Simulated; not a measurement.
**NaH4BrO2: Electric field gradients**

The cell is a Materials Project structure (computed, not necessarily an observed phase).

Space group P2_1/c (No. 14); a = 6.6437, b = 10.4712, c = 6.8005 Å, β = 113.45°.

| site | Wyckoff | site symmetry | x | y | z |
| --- | --- | --- | --- | --- | --- |
| Na | 4e | 1 | 0.0131 | 0.6677 | 0.9567 |
| H5 | 4e | 1 | 0.2348 | 0.9625 | 0.8652 |
| H9 | 4e | 1 | 0.3648 | 0.0158 | 0.7350 |
| H13 | 4e | 1 | 0.6415 | 0.7896 | 0.5846 |
| H17 | 4e | 1 | 0.7746 | 0.5979 | 0.2228 |
| Br | 4e | 1 | 0.2993 | 0.8854 | 0.2102 |
| O25 | 4e | 1 | 0.7834 | 0.0107 | 0.2803 |
| O26 | 4e | 1 | 0.2085 | 0.3142 | 0.8221 |

One atom of each set is listed.

Level of theory: DFT, r2SCAN, plane waves and PAW, scalar-relativistic, 500 eV cutoff, Γ-centred 4×2×4 k-points, Fermi–Dirac smearing 0.02 eV.

V_zz is the principal component of the electric field gradient with the largest magnitude, η = (V_xx − V_yy)/V_zz and C_Q = eQV_zz/h.

Na-23: I = 3/2, Q = 104.0 mb; H-2: I = 1, Q = 2.858 mb; ⁸¹Br: I = 3/2, Q = 257.9 mb; 17O: I = 5/2, Q = -25.58 mb. Q values from Pyykkö, Mol. Phys. 116, 1328 (2018).

```json
{"site": "Na", "atoms": "4", "first shell": "4 O at 2.41–2.50 Å, 2 Br at 3.03–3.04 Å", "V_xx, V_yy, V_zz (10²¹ V/m²)": "0.11, 0.51, -0.62", "η": "0.65", "C_Q (MHz)": "-1.56"}
{"site": "H5", "atoms": "4", "first shell": "1 O at 0.99 Å", "V_xx, V_yy, V_zz (10²¹ V/m²)": "-1.48, -1.94, 3.41", "η": "0.13", "C_Q (MHz)": "0.236"}
{"site": "H9", "atoms": "4", "first shell": "1 O at 0.99 Å", "V_xx, V_yy, V_zz (10²¹ V/m²)": "-1.49, -1.94, 3.43", "η": "0.13", "C_Q (MHz)": "0.237"}
{"site": "H13", "atoms": "4", "first shell": "1 O at 0.98 Å", "V_xx, V_yy, V_zz (10²¹ V/m²)": "-1.68, -2.15, 3.83", "η": "0.12", "C_Q (MHz)": "0.265"}
{"site": "H17", "atoms": "4", "first shell": "1 O at 0.99 Å", "V_xx, V_yy, V_zz (10²¹ V/m²)": "-1.44, -1.89, 3.34", "η": "0.13", "C_Q (MHz)": "0.231"}
{"site": "Br", "atoms": "4", "first shell": "3 H at 2.35–2.36 Å; also 2 Na at 3.03–3.04 Å", "V_xx, V_yy, V_zz (10²¹ V/m²)": "-0.64, -2.20, 2.84", "η": "0.55", "C_Q (MHz)": "17.7"}
{"site": "O25", "atoms": "4", "first shell": "2 H at 0.99 Å, angle 105°; also 2 Na at 2.41 Å", "V_xx, V_yy, V_zz (10²¹ V/m²)": "1.48, 13.01, -14.49", "η": "0.80", "C_Q (MHz)": "8.97"}
{"site": "O26", "atoms": "4", "first shell": "2 H at 0.98–0.99 Å, angle 103°; also 2 Na at 2.43–2.50 Å", "V_xx, V_yy, V_zz (10²¹ V/m²)": "1.72, 13.34, -15.06", "η": "0.77", "C_Q (MHz)": "9.31"}
```

At H5, H9, H13 and H17 V_zz points along its bond to O (within 2°) in each case.

The largest force is 0.6 eV/Å, so the atoms aren't at the calculated equilibrium and relaxing them would move these values. The lattice is static: at room temperature water may turn and average the couplings of its hydrogen.

Timing: a run of the calculation behind this (32 atoms in its input) took 2.8 min on one thread of Arm Neoverse V1. The command was `dft run input.yaml --threads 1 --pin off --max-ram 2560MiB --backend cpu --events-out ev --progress --plain --runs-dir out`. The host was shared, and the program was a development build.
